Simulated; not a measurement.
## B2Ru: competing structures

Theory: DFT PBE, scalar-relativistic, plane waves, PAW. All cells share a 420 eV cutoff and Γ-centred k meshes spaced at most 0.3 Å⁻¹ (0.19 for metals, 2π included).

These are static lattice energies at zero pressure. Only the structures computed here compete, so a lower one can exist. The k mesh leaves about 4 meV/atom of noise in metals. No run is spin-polarised.

```tsv
#	started from	space group	atoms	V (Å³/atom)	ΔE (meV/atom)	gap on mesh (eV)
1	database cell	Pmmn (No. 59)	6	9.0	0	0.00
2	a random cell	Cmme (No. 67)	6	9.9	415	0.00
3	sites of a reported TbCd2 cell, changed	P6/mmm (No. 191)	3	8.6	438	0.00
4	sites of a reported Hg2Rh cell	P4/mmm (No. 123)	3	10.4	741	0.00
5	fluorite type	Fm-3m (No. 225)	3	10.3	882	0.00
6	anatase type, changed	I4_1/amd (No. 141)	6	11.3	1051	0.00
7	rutile type	P4_2/mnm (No. 136)	6	12.5	1238	0.00
```

The lowest structure: Space group Pmmn (No. 59), orthorhombic, a = 2.875 Å, b = 4.654 Å, c = 4.052 Å. Around B lie 3 B at 1.82–1.88 Å and 4 Ru at 2.16–2.28 Å; Ru is coordinated by 8 B at 2.16–2.28 Å. Its energy against the elements is -0.29 eV/atom. Energies over the elements count from the lowest elemental structures computed at the same level, with no empirical corrections.

```xyz
6
Lattice="2.8752 0.0000 0.0000 0.0000 4.6540 0.0000 0.0000 0.0000 4.0515" Properties=species:S:1:pos:R:3 pbc="T T T"
B     0.0000    3.7431    1.4736
B     0.0000    0.9108    1.4736
B     1.4376    1.4162    2.5779
B     1.4376    3.2378    2.5779
Ru    0.0000    0.0000    3.4360
Ru    1.4376    2.3270    0.6156
```

The second: Space group Cmme (No. 67), orthorhombic, a = 5.207 Å, b = 5.621 Å, c = 4.052 Å. B has 2 B at 1.65–1.69 Å; Ru has 6 B at 2.15–2.21 Å.

Time and hardware: 12 of the runs behind this (inputs of 2 to 12 atoms) took 0.82 s to 2.3 min of wall time each (median 44 s), on 1 to 8 threads of Arm Neoverse V1 or Arm Neoverse V2 (where recorded). Launch command of the longest: `dft run input.yaml --threads 1 --pin off --max-ram 2560MiB --backend cpu --events-out ev --progress --plain --runs-dir out`. Some hosts were shared, so the times are rough. The program was a development build.
